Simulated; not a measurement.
# HfS₃: do energies and stresses tell the same story?

Level of theory: DFT PBEsol, scalar-relativistic, plane waves, PAW.

Settings: cutoff 420 eV, Γ-centred mesh 6×8×4 on the computed 8-atom cell, Gaussian smearing of 0.02 eV; no spin polarisation.

Relaxed cell: P2_1/m, a = 5.039 Å, b = 3.568 Å, c = 9.079 Å, α = 90.00°, β = 97.09°, γ = 90.00°, 8 atoms in the primitive cell. Whether it is the stable form of this composition wasn't checked.

Energies at zero smearing and pressures from the stress tensor, at volumes with shape and atoms relaxed:
```tsv
V (Å³/atom)	E − E(first) (meV/atom)	P (GPa)
19.034	0.00	2.29
19.641	-5.85	0.89
20.249	-7.37	0.00
20.856	-6.44	-0.42
21.464	-4.67	-0.47
```

Question: Check P = −dE/dV between neighbouring volumes, and get the bulk modulus from the pressures alone.

Answer: With 1 eV/Å³ = 160.2 GPa:
```json
{"middle V (Å³/atom)": "19.338", "−ΔE/ΔV (GPa)": "1.544", "mean P (GPa)": "1.588"}
{"middle V (Å³/atom)": "19.945", "−ΔE/ΔV (GPa)": "0.399", "mean P (GPa)": "0.444"}
{"middle V (Å³/atom)": "20.552", "−ΔE/ΔV (GPa)": "-0.245", "mean P (GPa)": "-0.208"}
{"middle V (Å³/atom)": "21.160", "−ΔE/ΔV (GPa)": "-0.465", "mean P (GPa)": "-0.444"}
```

The two differ by 0.04 GPa at most. The mean of two end pressures misses the average over a step by about ΔV² P″/12, up to 0.04 GPa here; with that taken off 0.01 GPa remains. Around V = 20.249 Å³/atom, the two neighbours give B = −V ΔP/ΔV = 20.249 × 1.30 / 1.215 = 21.7 GPa, against B0 = 20.6 GPa from the Birch–Murnaghan fit of the energies, which describes these points poorly (B0' = 23.4).

Spin–orbit coupling is left out, which can shift energies with elements as heavy as these. The cell holds layers, and where no dispersion correction was added their binding is poorly described.

Energies and stresses do tell the same story: the small mismatch is mostly due to averaging a curved pressure function, so the stress tensor is consistent with the energy surface. That consistency says nothing about whether the surface itself is accurate.

The response is strongly asymmetric. Pressure climbs ever faster on compression but barely changes between the two largest volumes, where the resistance to further expansion has almost vanished. In HfS₃, strong Hf–S bonds and covalent S–S pairs hold each layer together, while only weak forces act between layers. The volume change is therefore probably taken up mainly by the gaps, which stiffen quickly as sulfur shells begin to overlap and lose their cohesion when opened. How fast that cohesion fades also depends on how the functional treats dispersion.

The value of 21.7 GPa thus averages a stiffer compressed side and a softer expanded one, and is no measure of the Hf–S bond stiffness. Lattice parameters at each volume would be needed to separate interlayer from in-plane strain.

Wall times with 8 atoms in the input, where recorded: PBEsol cell relaxation, 75 s on 4 threads; PBEsol fixed-volume relaxation (4 runs), 1.7 to 1.8 min each on 2 threads; PBEsol single point, 2.1 min on 2 threads. They ran on Intel Xeon Platinum 8488C (Sapphire Rapids). Launch command of the longest: `dft run input.yaml --threads 2 --pin off --max-ram 5120MiB --backend cpu --events-out ev --progress --plain --runs-dir out`. Each time covers all that its run computed. The hosts were shared, so the times are rough. The program was a development build.
